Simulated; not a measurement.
Runs of the program on Mo2N. Symmetry: I4_1/amd, No. 141, tetragonal system. The conventional cell has a = 4.200 Å, b = 4.200 Å, c = 8.000 Å, α = 90.00°, β = 90.00°, γ = 90.00°. Mo (site symmetry 2mm) has 3 N at 2.06 to 2.10 Å as nearest neighbours. N (site symmetry -4m2) is surrounded by 6 Mo at 2.06 to 2.10 Å.

```tsv
task	level	U	cell	cutoff (eV)	hubbard projectors	double counting	target pressure (GPa)	gap on the mesh (eV)	pressure (GPa)	relaxed volume (Å³/atom)	largest force (eV/Å)
projected density of states	r2SCAN+U	Mo d U = 2 eV	as given	500	ortho-atomic (the default)	fll (the default)	-	none	(a)	-	(c)
relaxation of cell and atoms	RPBE	-	relaxed	420	-	-	-	none	0.0	12.27	-
relaxation of cell and atoms	PBEsol	-	relaxed	420	-	-	-	none	0.0	(d)	-
projected density of states	r2SCAN+U	Mo d U = 6 eV	as given	500	ortho-atomic (the default)	fll (the default)	-	none	12.9	-	1.37
projected density of states	r2SCAN+U	Mo d U = 1 eV	as given	500	ortho-atomic (the default)	fll (the default)	-	none	7.8	-	0.60
projected density of states	r2SCAN+U	Mo d U = 4 eV	as given	500	ortho-atomic (the default)	fll (the default)	-	none	8.9	-	(b)
relaxation of cell and atoms	BLYP	-	relaxed	420	-	-	-	none	0.0	12.60	-
relaxation of cell and atoms	r2SCAN	-	relaxed to 30 GPa	500	-	-	30	none	30.0	-	-
```

Alike in all rows: potentials or basis built-in PAW; no spin polarisation; k mesh 9 × 9 × 9; smearing fermi-dirac 0.05 eV.

Estimate the missing entries.

(a) 8.0; (b) 0.92; (c) 0.68; (d) 11.77.

Caveats: the PAW data sets come from PBE, with cores solved anew for the run's functional, which leaves a small shift of forces and pressure; U without spin polarisation on a metal has little footing (some runs); the plane-wave basis is chosen anew once the cell has moved, so the energies of steps on either side of that aren't comparable (some runs); forces of over 1 eV/Å show positions far from the minimum, so gaps and moduli don't describe the material at rest (some runs).

A k mesh can miss the band edges, and the runs leave out spin-orbit coupling on Mo.

A gap of «none» marks a metal or a gap under the smearing width.

Runs at the PBE level aren't shown here.

Time and hardware: 8 timed runs behind this (inputs of 6 atoms) took 38 s to 1.8 min of wall time each (median 59 s), on 2 threads of Arm Neoverse V1. For example: PBEsol cell relaxation, 38 s; RPBE cell relaxation, 65 s; BLYP cell relaxation, 67 s; r2SCAN cell relaxation, 1.8 min. Launch command: `dft run input.yaml --threads 2 --pin off --max-ram 5632MiB --backend cpu --events-out ev --progress --plain --runs-dir out`. Each time covers all that its run computed. The hosts were shared with other jobs. The program was a development build.
